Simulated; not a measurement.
# ZnSe: response to a displaced atom

ZnSe is deformed so: atom 2 (Se) moved by (0.035, 0.035, 0.000) Å. What stress and forces result, by LAPW, PAW and all-electron datasets made for the crystal?

Program: an electronic-structure code. Level of theory: DFT PBE, scalar-relativistic. These are calculated values, not measurements.

## 1. The structure to begin with

Symmetry: F-43m, No. 216, cubic system. Conventional cell: a = 5.668 Å, b = 5.668 Å, c = 5.668 Å, α = 90.00°, β = 90.00°, γ = 90.00°. Around Zn (site symmetry -43m) lie 4 Se at 2.45 Å. Around Se (site symmetry -43m) lie 4 Zn at 2.45 Å.

Structure file:

```xyz
2
Lattice="0.0000 2.8338 2.8338 2.8338 0.0000 2.8338 2.8338 2.8338 0.0000" Properties=species:S:1:pos:R:3 pbc="T T T"
Zn    0.0000    0.0000    0.0000
Se    4.2507    4.2507    4.2507
```

Atoms are numbered in the order of the input: Zn1, Se2.

## 2. The deformed structure

Space group F-43m before, Cm after.

## 3. Full-potential LAPW

input.yaml reads:

```yaml
crystal:
  lattice:
    - [0.0, 2.8338, 2.8338]
    - [2.8338, 0.0, 2.8338]
    - [2.8338, 2.8338, 0.0]
  atoms:
    - { symbol: Zn, position: [0.0, 0.0, 0.0] }
    - { symbol: Se, position: [0.75, 0.75, 0.7624761804] }
kpoints:
  mp_grid: { grid: [8, 8, 8] }
scf:
  occupations: { method: fermi_dirac, width: 0.03 }
hamiltonian:
  xc: pbe
  pseudopotentials: { kind: all_electron, lapw: { basis_error: 0.001 } }
output:
  forces: true
  stress: true
  eigenvalues: true
```

Command:

```sh
$ dft run input.yaml --threads 1 --pin off --max-ram 2048MiB --backend cpu --events-out ev --progress --plain --runs-dir out
```

Standard output, cut to the lines that bear on the results:

```text
LAPW: plane waves up to 9.225 Å⁻¹, error target 1.0e-3 eV per atom; small_component_spin mean_spin; Zn in spheres of 1.225 Å, 20 of its electrons in bands, Dirac shells []; Se in spheres of 1.188 Å, 24 of its electrons in bands, Dirac shells []
[...]
Pseudopotentials: kind: all_electron
Pseudopotential: Zn, LAPW, valence charge 20, Koelling and Harmon's equation, gaussian nucleus
Pseudopotential: Se, LAPW, valence charge 24, Koelling and Harmon's equation, gaussian nucleus
Functional definition: PBE
[...]
Crystal: 2 atoms, lattice volume = 45.513 Å³
Basis set: ecut = 324.24280518975365 eV, 609 PW (Γ), exchange–correlation at level 2
Bands: 27, of which v1, the nominal top of the filled ones, is band 22 counted from 1 (21 counted from 0)
Symmetry: 2 space group operations
Space group: Cm (ITA 8), of the structure as read, at distance tolerance 3.6e-5 Å
k-points: 150 of 512 (time reversal used)
[...]
SCF iter   1: F=—  HF=-115000.386820 eV  |F-HF|=—  |Δ(HF+E_count)|=         —  Δρ=3.10e-2  dr2=7.33e-1  ethr=1.66e-3  ⟨swp⟩=2.0  Hψ=25313  notcnv=0
[...]
the basis was enlarged: its passes take 30.9 KiB over the memory plan, 1 of 1 planned eigensolver slots
[...]
SCF iter   7: F=-115000.095998 eV  HF=-115000.095998 eV  |F-HF|=4.72e-8  |Δ(HF+E_count)|=   6.24e-6  Δρ=1.18e-5  dr2=5.90e-8  ethr=6.24e-9  ⟨swp⟩=3.0  Hψ=11904  notcnv=0
[...]
SCF converged after 7 iterations
Free energy (F): -115000.095998 eV
[...]
E sigma→0 (E₀):  -115000.095998 eV
Fermi energy:    8.718213 eV
[...]
--- Forces (eV/Å), atoms counted from 1 ---
  atom   1  Zn     0.19892530     0.19892530     0.02565527
  atom   2  Se    -0.19891620    -0.19891620    -0.02565556
[...]
--- Stress (GPa, compression-positive) ---
        2.180688       0.084897       0.712407
        0.084897       2.180688       0.712407
        0.712407       0.712407       2.214590
  P = ⅓ Tr σ = 2.1920 GPa (21.920 kbar)
--- Band table (eV; the first three rows and the last of 150) ---
  k-point 0: bands = ["-199.1280", "-138.5990", "-138.5948", "-138.5905", "-117.1615", "-71.3314", "-71.3296", "-71.3284", "-38.8167", "-38.8146", "-38.8096", "-38.8066", "-38.8059", "-5.2195", "1.4724", "1.5000", "1.5280", "1.8705", "1.8708", "7.9824", "8.0448", "8.0950", "9.3346", [...]
[...]
```

Run time: 76 s. Hardware: 1 thread of Intel Xeon Platinum 8259CL at 2.50GHz (Skylake/Cascade Lake), shared host.

Result: pressure 2.19 GPa; gap on the k mesh 1.24 eV; largest force 0.282 eV/Å.

## 4. Frozen-core PAW

Changes to input.yaml since step 3:

```diff
@@ -14,3 +14,3 @@
   xc: pbe
-  pseudopotentials: { kind: all_electron, lapw: { basis_error: 0.001 } }
+  pseudopotentials: { kind: paw }
 output:
@@ -19 +19,6 @@
   eigenvalues: true
+  efg: { contact_densities: true }
+  write_density: true
+  write_potential: true
+  elf: true
+  volumetric_format: npy
```

Command:

```sh
$ dft run input.yaml --threads 1 --pin off --max-ram 2048MiB --backend cpu --events-out ev --progress --plain --runs-dir out
```

Standard output, cut to the lines that bear on the results:

```text
[...]
Pseudopotentials: kind: paw
Pseudopotential: Zn, paw, valence charge 12, recommended cutoff 420 eV (normal)
Pseudopotential: Se, paw, valence charge 16, recommended cutoff 420 eV (normal)
Functional definition: PBE
[...]
Crystal: 2 atoms, lattice volume = 45.513 Å³
Basis set: ecut = 420 eV, 893 PW (Γ), exchange–correlation on 54×54×54 points (8 copies of the dense FFT grid, shifted against one another)
Bands: 18, of which v1, the nominal top of the filled ones, is band 14 counted from 1 (13 counted from 0)
Symmetry: 2 space group operations
Space group: Cm (ITA 8), of the structure as read, at distance tolerance 3.6e-5 Å
k-points: 150 of 512 (time reversal used)
[...]
SCF iter   1: F=—  HF=-8789.519360 eV  |F-HF|=—  |Δ(HF+E_count)|=         —  Δρ=7.94e-4  dr2=4.19e-4  ethr=1.77e-3  ⟨swp⟩=6.0  Hψ=13813  notcnv=0
[...]
  atom   1  Zn     0.19892334     0.19892334     0.02568339
  atom   2  Se    -0.19892678    -0.19892678    -0.02568270
[...]
--- Stress (GPa, compression-positive) ---
        2.160536       0.085061       0.712382
        0.085061       2.160536       0.712382
        0.712382       0.712382       2.194467
  P = ⅓ Tr σ = 2.1718 GPa (21.718 kbar)
--- PAW observables at the nuclei: V_zz in 10²¹ V/m², potentials from the cell's mean, atoms counted from 1 ---
  atom   1  Zn V_zz =    -1.085459   η = 0.9628   by run symmetry: allowed
            electrostatic potential = -3941.942782 V   contact ρ = 166606.841256 e/Å³
  atom   2  Se V_zz =    -1.143815   η = 0.9131   by run symmetry: allowed
            electrostatic potential = -4709.565089 V   contact ρ = 262873.377261 e/Å³
--- Band table (eV; the first three rows and the last of 150) ---
  k-point 0: bands = ["-40.0759", "-40.0737", "-40.0683", "-40.0652", "-40.0644", "-6.4860", "0.2079", "0.2355", "0.2635", "0.6070", "0.6074", "6.7180", "6.7805", "6.8306", "8.0680", "12.5569", "12.5861", "12.6366"]
[...]
```

It took 17 s on 1 thread of Intel Xeon Platinum 8259CL at 2.50GHz (Skylake/Cascade Lake), shared host.

In short: pressure 2.17 GPa; gap on the k mesh 1.24 eV; largest force 0.282 eV/Å; Vzz Zn1 -1.09 (η = 0.96), Se2 -1.14 (η = 0.91) (10²¹ V/m²).

The fields are shown in the conventional cell of this run's space group, carried over from its grid by interpolation.

Density in a lattice plane of the grid's cell (edges 6.94 and 4.01 Å, at 0.000 of the third edge), which holds Zn and Se.

Ten even steps from '0' (0.01 e/Å³) to '9' (46.00 e/Å³):
```
300000000000000000000013
000000000000000000000000
000000000000000000000000
000000000000000000000000
000000000000000000000000
000000000000000000000000
000000000000000000000000
000000000000000000331000
000000000000000004850000
000000000000000014410000
331000000000000001000000
940000000000000000000004
```
Columns run along the first of these edges and rows up along the second, over one cell in 24 and 12 even steps from the bottom left corner. Atoms in the plane (fractional): Zn at (0.00, 0.00), Se at (0.75, 0.24).

ELF in the same plane.

Ten even steps from ' ' (0.00) to '@' (0.83):
```
    ::::..          ..--**##%%%%%%%%##==::..    
..::::..            ..::==********++--::::..    
::::..                ..::------::....::::::..::
--::..                            ..::------====
++--..                          ..--**%%%%%%%%##
**--..                        ::++##@@@@@@@@@@%%
**--..........              ::++%%@@@@%%%%@@@@%%
==::::::........          ::++%%@@##====**@@@@##
::::::::::......        ..==##%%%%--..--##@@%%==
..    ..::....        ..--##%%@@**----##@@%%==::
      ..::....        ::++%%@@@@##**%%@@@@++::  
      ::::..        ..--**%%@@@@@@@@@@%%==::    
```
Columns run along the first of these edges and rows up along the second, over one cell in 24 and 12 even steps from the bottom left corner. Atoms in the plane (fractional): Zn at (0.00, 0.00), Se at (0.75, 0.24).

Both are smooth fields of the valence electrons: close to the nuclei they are not physical.

Outside the cores ELF peaks at 0.83 on the Se–Zn line, 0.9 Å from Se.

## 5. Datasets made for this crystal

Changes to input.yaml since step 4:

```diff
@@ -14,3 +14,3 @@
   xc: pbe
-  pseudopotentials: { kind: paw }
+  pseudopotentials: { kind: all_electron, datasets: crystal }
 output:
@@ -20,5 +20 @@
   efg: { contact_densities: true }
-  write_density: true
-  write_potential: true
-  elf: true
-  volumetric_format: npy
```

Command:

```sh
$ dft run input.yaml --threads 1 --pin off --max-ram 2048MiB --backend cpu --events-out ev --progress --plain --runs-dir out
```

Standard output, cut to the lines that bear on the results:

```text
[...]
Pseudopotentials: kind: all_electron
Pseudopotential: Zn, paw, valence charge 12, recommended cutoff 220 eV (normal), Koelling and Harmon's equation, gaussian nucleus
Pseudopotential: Se, paw, valence charge 16, recommended cutoff 220 eV (normal), Koelling and Harmon's equation, gaussian nucleus
Functional definition: PBE
[...]
Crystal: 2 atoms, lattice volume = 45.513 Å³
Basis set: ecut = 220 eV, 331 PW (Γ), exchange–correlation on 48×48×48 points (8 copies of the dense FFT grid, shifted against one another)
Bands: 13, of which v1, the nominal top of the filled ones, is band 9 counted from 1 (8 counted from 0)
Symmetry: 2 space group operations
Space group: Cm (ITA 8), of the structure as read, at distance tolerance 3.6e-5 Å
k-points: 150 of 512 (time reversal used)
[...]
  atom   1  Zn     0.19898060     0.19898060     0.02568501
  atom   2  Se    -0.19898098    -0.19898098    -0.02568501
[...]
--- Stress (GPa, compression-positive) ---
        2.176647       0.085017       0.712628
        0.085017       2.176647       0.712628
        0.712628       0.712628       2.210565
  P = ⅓ Tr σ = 2.1880 GPa (21.880 kbar)
  It holds what live shells' own plane waves past their cutoff add
--- PAW observables at the nuclei: V_zz in 10²¹ V/m², potentials from the cell's mean, atoms counted from 1 ---
  atom   1  Zn V_zz =    -1.092495   η = 0.9603   by run symmetry: allowed
            electrostatic potential = -3941.878326 V   contact ρ = 166678.199190 e/Å³
  atom   2  Se V_zz =    -1.155224   η = 0.9101   by run symmetry: allowed
            electrostatic potential = -4709.523756 V   contact ρ = 262943.832845 e/Å³
--- Band table (eV; the first three rows and the last of 150) ---
  k-point 0: bands = ["-5.2194", "1.4730", "1.5005", "1.5286", "1.8711", "1.8715", "7.9825", "8.0449", "8.0950", "9.3350", "13.8227"]
[...]
```

It took 37 s on 1 thread of Intel Xeon Platinum 8259CL at 2.50GHz (Skylake/Cascade Lake), shared host.

Read from it: pressure 2.19 GPa; gap on the k mesh 1.24 eV; largest force 0.283 eV/Å; Vzz Zn1 -1.09 (η = 0.96), Se2 -1.16 (η = 0.91) (10²¹ V/m²).

## 6. Side by side

Stress (GPa, compression positive):

```
          method    xx    yy    zz    yz    xz    xy
            LAPW  2.18  2.18  2.21  0.71  0.71  0.08
             PAW  2.16  2.16  2.19  0.71  0.71  0.09
crystal datasets  2.18  2.18  2.21  0.71  0.71  0.09
```

Forces (eV/Å):

| atom | LAPW x | LAPW y | LAPW z | PAW x | PAW y | PAW z | crystal datasets x | crystal datasets y | crystal datasets z |
| --- | --- | --- | --- | --- | --- | --- | --- | --- | --- |
| Zn1 | 0.199 | 0.199 | 0.026 | 0.199 | 0.199 | 0.026 | 0.199 | 0.199 | 0.026 |
| Se2 | -0.199 | -0.199 | -0.026 | -0.199 | -0.199 | -0.026 | -0.199 | -0.199 | -0.026 |

```
          method  pressure (GPa)  gap on the k mesh (eV)  largest force (eV/Å)  Vzz Zn1 (10²¹ V/m²)  Vzz Se2 (10²¹ V/m²)  SCF cycles, all passes  time
            LAPW            2.19                    1.24                 0.282                    –                    –                       7  76 s
             PAW            2.17                    1.24                 0.282                -1.09                -1.14                       6  17 s
crystal datasets            2.19                    1.24                 0.283                -1.09                -1.16                       9  37 s
```

## 7. Results

| quantity | value |
| --- | --- |
| pressure | LAPW 2.19, PAW 2.17, crystal datasets 2.19 GPa |
| largest shear or deviatoric stress (LAPW) | 0.71 GPa |
| force on Se2 along the move | -0.281 eV/Å |

**Reading.** Se2 feels a force against its move, a stiffness of 5.63 eV/Å² with all periodic images moving together. No run of the undeformed cell stands beside it, so the pressure holds what the given cell had before the change. PAW: stress within 0.02 GPa of LAPW, forces within 1 meV/Å. Crystal datasets: stress within 0.01 GPa of LAPW, forces within 1 meV/Å.
